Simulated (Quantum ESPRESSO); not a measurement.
## AgBr under changes of volume

One of the cells (23.407 Å³/atom); the others are scaled copies at fixed shape and fractional positions:

```
CELL_PARAMETERS angstrom
3.60407 0.00000 0.00000
0.00000 3.60407 0.00000
0.00000 0.00000 3.60407
ATOMIC_POSITIONS crystal
Ag 0.00000 0.00000 0.00000
Br 0.50000 0.50000 0.50000
```

Measurements of this composition are mostly on another form, of space group No. 225.

```yaml
Program: Quantum ESPRESSO 7.5
Functional: PBE
Potentials_or_basis: SSSP 1.3 efficiency PBE
Cutoff: 816 eV
Density_cutoff: 5987 eV
k_mesh: 7 × 7 × 7
Occupations: fermi-dirac, width 0.05 eV
Spin: no spin polarisation
```

| volume (Å³/atom) | energy over the lowest point (meV/atom) | pressure (GPa) |
| --- | --- | --- |
| 22.003 | 9.49 | 2.6 |
| 22.471 | ? | ? |
| 22.939 | 0.40 | 0.6 |
| 23.407 | 0.00 | -0.3 |
| 23.875 | 1.92 | -1.0 |
| 24.343 | 5.87 | -1.7 |
| 24.812 | 11.60 | -2.3 |

**Question.** What does the run at 22.471 Å³/atom give?

**Answer.** Energy over the lowest point 3.45 meV/atom; pressure 1.5 GPa.

Worked out: A Birch-Murnaghan fit of order 3 (a polynomial in V^(-2/3)) to the other rows has its minimum at 23.25 Å³/atom with B0 = V·E''(V) = 41 GPa and B' = 5.6. It gives 3.44 meV/atom at 22.471 Å³/atom, against the run's 3.45, and -dE/dV = 1.5 GPa, against 1.5.

Energies are extrapolated to zero smearing.

Time and hardware: 7 timed runs behind this (PBE single point; inputs of 2 atoms) took 8 to 8.9 s of wall time each (median 8.3 s), on one thread of AMD EPYC 9R45 (Zen 5). Launch command: `OMP_NUM_THREADS=1 pw.x -in pw.in > pw.out`. The hosts were shared, so the times are rough.
